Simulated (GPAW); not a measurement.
# SrMn2P2 (P-3m1) in GPAW: a series of runs

One crystal, SrMn2P2, is run at these levels: PBE+U; tasks: single point.

Program: GPAW 26.7.0. These are calculated values, not measurements. Logs are shortened: lines on timing, memory, paths and dates and some standing lists are left out, and cuts for length are marked. The log counts tension as positive stress, the text compression.

### Step 1. The crystal as given

It takes space group P-3m1 (No. 164, trigonal). The conventional cell has a = 3.852 Å, b = 3.852 Å, c = 7.126 Å, α = 90.00°, β = 90.00°, γ = 120.00°. Sr (site symmetry -3m) is surrounded by 6 P at 3.06 Å. Mn (site symmetry 3m) is surrounded by 4 P at 2.27 to 2.32 Å. Around P (site symmetry 3m) lie 4 Mn at 2.27 to 2.32 Å.

The cell is a database's computed one.

### Step 2. Single point, PBE+U, collinear spin, ferromagnetic start

The input, run.py:

```python
from ase.dft.bandgap import bandgap
from ase.io import read, write
from ase.units import GPa
from gpaw import GPAW, PW

atoms = read('SrMn2P2.xyz')
atoms.set_initial_magnetic_moments([0.0, 4.0, 4.0, 0.0, 0.0])

calc = GPAW(mode=PW(600),
            xc='PBE',
            kpts={'size': (6, 6, 3), 'gamma': True},
            occupations={'name': 'fermi-dirac', 'width': 0.05},
            setups={'Mn': ':d,5.0'},
            nbands=44,
            convergence={'density': 1e-05, 'energy': 1e-05},
            maxiter=150,
            txt='gpaw.txt')
atoms.calc = calc
energy = atoms.get_potential_energy()
forces = atoms.get_forces()
stress = atoms.get_stress()
calc.write('gs.gpw')
write('result.traj', atoms)
print(f'Energy: {energy:.6f} eV')
print('Forces (eV/A):')
print(forces.round(4))
print('Stress (GPa):', (stress / GPa).round(3))
print('Moments:', calc.get_magnetic_moments().round(3))
print('Fermi level:', round(calc.get_fermi_level(), 4), 'eV')
print(f'Gap: {bandgap(calc)[0]:.4f} eV, direct: {bandgap(calc, direct=True)[0]:.4f} eV')
```

The input, SrMn2P2.xyz:

```xyz
5
Lattice="3.8517263772 0.0000000000 0.0000000000 -1.9258631886 3.3356928911 0.0000000000 0.0000000000 0.0000000000 7.1257470000" Properties=species:S:1:pos:R:3 pbc="T T T"
Sr     0.0000000000      0.0000000000      0.0000000000
Mn    -0.0000000002      2.2237952608      4.3625675828
Mn     1.9258631888      1.1118976303      2.7631794172
P     -0.0000000002      2.2237952608      2.0953900371
P      1.9258631888      1.1118976303      5.0303569629
```

Potentials or basis: GPAW PAW data sets (gpaw-data 1.2.1), pw.

Run with:

```bash
> OMP_NUM_THREADS=1 python run.py
```

gpaw.txt:

```text
__  _  _
 | _ |_)|_||  |
 |__||  | ||/\| - 26.7.0

Input parameters:
  mode=PW(ecut=600.0),
  convergence={'density': 1e-05, 'energy': 1e-05},
  kpts=MonkhorstPack(size=(6, 6, 3), gamma=True),
  maxiter=150,
  nbands=44,
  occupations=Occupations(name='fermi-dirac', width=0.05),
  setups={'Mn': ':d,5.0'},
  xc=XC(name='PBE')

Diagonalizing LCAO Hamiltonian
Converting LCAO to pw mode

             P
         Mn

         P   Mn

       Sr

Atoms  # Å, Bohr magnetons
|   | symbol |         x |        y |        z |    initial magnetic moments |
|---|--------|-----------|----------|----------|-----------------------------|
| 0 |     Sr |  0.000000 | 0.000000 | 0.000000 | ( 0.0000,  0.0000,  0.0000) |
| 1 |     Mn | -0.000000 | 2.223795 | 4.362568 | ( 0.0000,  0.0000,  4.0000) |
| 2 |     Mn |  1.925863 | 1.111898 | 2.763179 | ( 0.0000,  0.0000,  4.0000) |
| 3 |      P | -0.000000 | 2.223795 | 2.095390 | ( 0.0000,  0.0000,  0.0000) |
| 4 |      P |  1.925863 | 1.111898 | 5.030357 | ( 0.0000,  0.0000,  0.0000) |

Unit cell  # Å
| periodic |         x |        y |        z |  lengths |     angles |
|----------|-----------|----------|----------|----------|------------|
|      yes |  3.851726 | 0.000000 | 0.000000 | 3.851726 |  90.000000 |
|      yes | -1.925863 | 3.335693 | 0.000000 | 3.851726 |  90.000000 |
|      yes |  0.000000 | 0.000000 | 7.125747 | 7.125747 | 120.000000 |

Number of symmetries: 12
Symmetry operations  # r_c * U_cc + t_c -> r_c
|    | kind |            matrix            |
|----|------|------------------------------|
|  0 |  σ   |  1, 1, 0,  0,-1, 0,  0, 0, 1 |
|  1 |  S6  |  1, 1, 0, -1, 0, 0,  0, 0,-1 |
|  2 |  E   |  1, 0, 0,  0, 1, 0,  0, 0, 1 |
|  3 |  C2  |  1, 0, 0, -1,-1, 0,  0, 0,-1 |
|  4 |  C2  |  0, 1, 0,  1, 0, 0,  0, 0,-1 |
|  5 |  C3  |  0, 1, 0, -1,-1, 0,  0, 0, 1 |
|  6 |  S6  |  0,-1, 0,  1, 1, 0,  0, 0,-1 |
|  7 |  σ   |  0,-1, 0, -1, 0, 0,  0, 0, 1 |
|  8 |  σ   | -1, 0, 0,  1, 1, 0,  0, 0, 1 |
|  9 |  i   | -1, 0, 0,  0,-1, 0,  0, 0,-1 |
| 10 |  C3  | -1,-1, 0,  1, 0, 0,  0, 0, 1 |
| 11 |  C2  | -1,-1, 0,  0, 1, 0,  0, 0,-1 |

BZ-sampling:
  Number of BZ points: 108
  Number of IBZ points: 17

  Monkhorst-Pack size: [6, 6, 3]
  Monkhorst-Pack shift: [0.08333333333333333, 0.08333333333333333, 0.0]

K-points  # in reciprocal-cell coordinates
|     |                                coordinates |     weight |
|-----|--------------------------------------------|------------|
|   0 | (  0.00000000,   0.00000000,   0.00000000) | 0.00925926 |
|   1 | (  0.00000000,   0.00000000,   0.33333333) | 0.01851852 |
|   2 | (  0.16666667,   0.00000000,  -0.33333333) | 0.05555556 |
|   3 | (  0.16666667,   0.00000000,   0.00000000) | 0.05555556 |
|   4 | (  0.16666667,   0.00000000,   0.33333333) | 0.05555556 |
|   5 | (  0.33333333,  -0.16666667,   0.00000000) | 0.05555556 |
|   6 | (  0.33333333,  -0.16666667,   0.33333333) | 0.11111111 |
|   7 | (  0.33333333,   0.00000000,  -0.33333333) | 0.05555556 |
|   8 | (  0.33333333,   0.00000000,   0.00000000) | 0.05555556 |
|   9 | (  0.33333333,   0.00000000,   0.33333333) | 0.05555556 |
| ... |                                            |            |
|  16 | (  0.50000000,   0.50000000,   0.33333333) | 0.05555556 |

Plane wave coefficients: 3090
Cutoff: 600.0 eV

Spin-components: 2 (collinear spins)
Bands:           44
Projectors:      27
Spin-degeneracy: 1
Datatype:        complex128

Parallelization:
  kpt:    1
  domain: 1
  band:   1

Density:
  Valence electrons: 50.0
  Components: 2
  Grid points: [24 24 42]
  Charge: 0.0  # |e|

Potential:
  Grid points: [24 24 42]

species:
  Sr:
    name:    Strontium
    Z:       38.0
    valence: 10
    core:    28
    charge:  0.0  # [|e|]
    compensation charges:
      type: gauss
      rc: 0.40  # [Å]
      lmax: 2
    cutoffs:
      filter: 2.39  # [Å]
      core: 1.85  # [Å]
    projectors
    | kind |    occ | energy [eV] | rcut [Å] |
    |------|--------|-------------|----------|
    |   4s |  2.000 |     -40.883 |    1.291 |
    |   5s |  2.000 |      -3.525 |    1.291 |
    |   4p |  6.000 |     -22.826 |    1.291 |
    |    p |        |       4.386 |    1.291 |
    |    d |        |       0.000 |    1.254 |

    Using partial waves for Sr as LCAO basis

  Mn:
    name:    Manganese
    Z:       25.0
    valence: 15
    core:    10
    charge:  0.0  # [|e|]
    Hubbard: {U: 5.0,  # eV
              l: 2,
              scale: True}
    compensation charges:
      type: gauss
      rc: 0.38  # [Å]
      lmax: 2
    cutoffs:
      filter: 2.14  # [Å]
      core: 0.86  # [Å]
    projectors
    | kind |    occ | energy [eV] | rcut [Å] |
    |------|--------|-------------|----------|
    |   3s |  2.000 |     -85.859 |    1.275 |
    |   4s |  2.000 |      -5.106 |    1.275 |
    |   3p |  6.000 |     -54.597 |    1.281 |
    |   4p |  0.000 |      -1.371 |    1.281 |
    |   3d |  5.000 |      -6.771 |    1.138 |
    |    d |        |      20.441 |    1.138 |

    Using partial waves for Mn as LCAO basis

  P:
    name:    Phosphorus
    Z:       15.0
    valence: 5
    core:    10
    charge:  0.0  # [|e|]
    compensation charges:
      type: gauss
      rc: 0.30  # [Å]
      lmax: 2
    cutoffs:
      filter: 1.69  # [Å]
      core: 1.81  # [Å]
    projectors
    | kind |    occ | energy [eV] | rcut [Å] |
    |------|--------|-------------|----------|
    |   3s |  2.000 |     -13.968 |    0.953 |
    |   3p |  3.000 |      -5.506 |    0.953 |
    |    s |        |      13.244 |    0.953 |
    |    p |        |      21.705 |    0.953 |
    |    d |        |       0.000 |    0.953 |

    Using partial waves for P as LCAO basis

Reference energy: -168130.773471  # eV

eigensolver:
  PPCG
  Converge bands: occupied
  niter=2

density mixing:
  MSR1-Mixer
  Pratt-step length: 0.05
  Maximum mixing coefficient: 0.75
  Old densities: 10
  SVD Regularization: 0.005
  Good broyden scale: 1.0
  Trust region scale: 1.0
  Backstep threshold: 4.0
  History deletion threshold: 6.0
  Fourier metric: weight=20.0, sigma=0.015

occupation numbers:
  Fermi-Dirac:
    width: 0.0500  # eV

poisson solver:
  ecut: 4800.0  # eV

xc functional:
  name: PBE with 2 nearest neighbor stencil

convergence criteria:
- Maximum integral of absolute [dens]ity change: 1e-05 electrons / valence electron
- Maximum [total energy] change in last 3 cyles: 1e-05 eV / valence electron
- Maximum integral of absolute [eigenst]ate change: 4e-08 eV^2 / valence electron
maximum number of iterations: 150

SCF iterations
|iter     | |      energy | eigst |  dens |  magmom |
|---------|-|-------------|-------|-------|---------|
|iter:   1| |  -29.424549 | +0.41 |       |  +8.0255|
|iter:   2| |  -29.563896 | -1.19 | -1.03 |  +8.0861|
|iter:   3| |  -29.661665 | -1.66 | -1.10 |  +8.4578|
|iter:   4| |  -29.627656 | -2.61 | -1.29 |  +8.7112|
|iter:   5| |  -29.658027 | -2.73 | -1.56 |  +8.9887|
|iter:   6| |  -29.659632 | -3.47 | -2.05 |  +9.1233|
|iter:   7| |  -29.659887 | -4.90 | -2.73 |  +9.1394|
|iter:   8| |  -29.659973c| -5.56 | -3.05 |  +9.1552|
|iter:   9| |  -29.659978c| -6.67 | -3.64 |  +9.1562|
|iter:  10| |  -29.659984c| -6.95 | -3.85 |  +9.1588|
|iter:  11| |  -29.659986c| -7.01 | -4.22 |  +9.1606|
|iter:  12| |  -29.659987c| -8.23c| -5.04c|  +9.1607|

Converged in 12 steps
Energy contributions relative to reference atoms: (reference = -168130.773471)

Energy contributions:
  Kinetic:         101.678257
  Coulomb:         -80.998152
  Zero:             -0.196909
  External:          0.000000
  Xc:              -50.135618
  Entropy:          -0.015129
  Spinorbit:         0.000000
  ----------------------------
  Free energy:     -29.667552
  Extrapolated:    -29.659987

dipole moment: (-7.554857, -13.085396, -27.953179)  # |e|*Ang

Total magnetic moment: (0.000000, 0.000000, 9.160721)

Local magnetic moments
|        x |        y |         z |
|----------|----------|-----------|
| 0.000000 | 0.000000 |  0.042543 |  # Sr   0
| 0.000000 | 0.000000 |  4.213125 |  # Mn   1
| 0.000000 | 0.000000 |  4.213125 |  # Mn   2
| 0.000000 | 0.000000 | -0.045753 |  # P    3
| 0.000000 | 0.000000 | -0.045753 |  # P    4

Fermi level: 8.061
Eigenvalues  # (at kpt = [0.000, 0.000, 0.000])
| band index |      eig [eV] | occ [0-1] |      eig [eV] | occ [0-1] |
|------------|---------------|-----------|---------------|-----------|
|          0 |       -73.687 |     1.000 |       -69.018 |     1.000 |
|        ... |               |           |               |           |
|         16 |         1.128 |     1.000 |         5.412 |     1.000 |
|         17 |         1.128 |     1.000 |         5.412 |     1.000 |
|         18 |         1.727 |     1.000 |         5.443 |     1.000 |
|         19 |         2.266 |     1.000 |         5.444 |     1.000 |
|         20 |         2.326 |     1.000 |         9.042 |     0.000 |
|         21 |         2.326 |     1.000 |         9.291 |     0.000 |
|         22 |         2.971 |     1.000 |         9.292 |     0.000 |
|         23 |         2.992 |     1.000 |        10.745 |     0.000 |
|         24 |         2.992 |     1.000 |        11.026 |     0.000 |
|         25 |         7.817 |     0.993 |        11.026 |     0.000 |
|         26 |         7.817 |     0.993 |        11.510 |     0.000 |
|         27 |         8.906 |     0.000 |        11.715 |     0.000 |
|         28 |         8.913 |     0.000 |        11.715 |     0.000 |
|         29 |         9.259 |     0.000 |        11.722 |     0.000 |
|         30 |         9.259 |     0.000 |        12.100 |     0.000 |
|        ... |               |           |               |           |
|         43 |        17.280 |     0.000 |        17.872 |     0.000 |

No gap
No difference between direct/indirect transitions

Forces  # eV/Ang
|       x |        y |        z |
|---------|----------|----------|
| 0.00000 |  0.00000 |  0.00000 |  # Sr   0
| 0.00000 |  0.00000 |  1.73442 |  # Mn   1
| 0.00000 |  0.00000 | -1.73442 |  # Mn   2
| 0.00000 |  0.00000 | -3.73388 |  # P    3
| 0.00000 | -0.00000 |  3.73388 |  # P    4

Stress tensor  # eV/Ang^3
|         x |         y |         z |
|-----------|-----------|-----------|
| -0.171721 |  0.000000 |  0.000000 |
|  0.000000 | -0.171721 |  0.000000 |
|  0.000000 |  0.000000 | -0.165347 |

# Writing to gs.gpw (mode='')
```

Run time: 100 s. Hardware: 1 thread of Arm Neoverse V2, shared host; peak memory 0.28 GiB.

Results:

| Item | Value |
| --- | --- |
| Free energy | -29.6676 eV |
| Pressure | 27.2 GPa |
| Largest force | 3.734 eV/Å |
| Band gap on the k mesh | none (metal or under the smearing width) |
| Net moment | 9.16 μB per cell |
| Site moments | Sr +0.04; Mn +4.21; P -0.05 μB |

Forces on the atoms (eV/Å):
```
Sr   0.000  0.000  0.000
Mn   0.000  0.000  1.734
Mn   0.000  0.000 -1.734
P    0.000  0.000 -3.734
P    0.000  0.000  3.734
```

Stress tensor (GPa, compression positive):
```
27.51  0.00  0.00
 0.00 27.51  0.00
 0.00  0.00 26.49
```

Caveat: only a ferromagnetic start was run, and an antiferromagnetic order may lie lower in energy; the U is typed as a test and isn't derived for this compound; forces of over 1 eV/Å show positions far from the minimum, so gaps and moduli don't describe the material at rest. The state reached can hang on the start; a lower one may exist.

(Continued in part 2 of 2.)
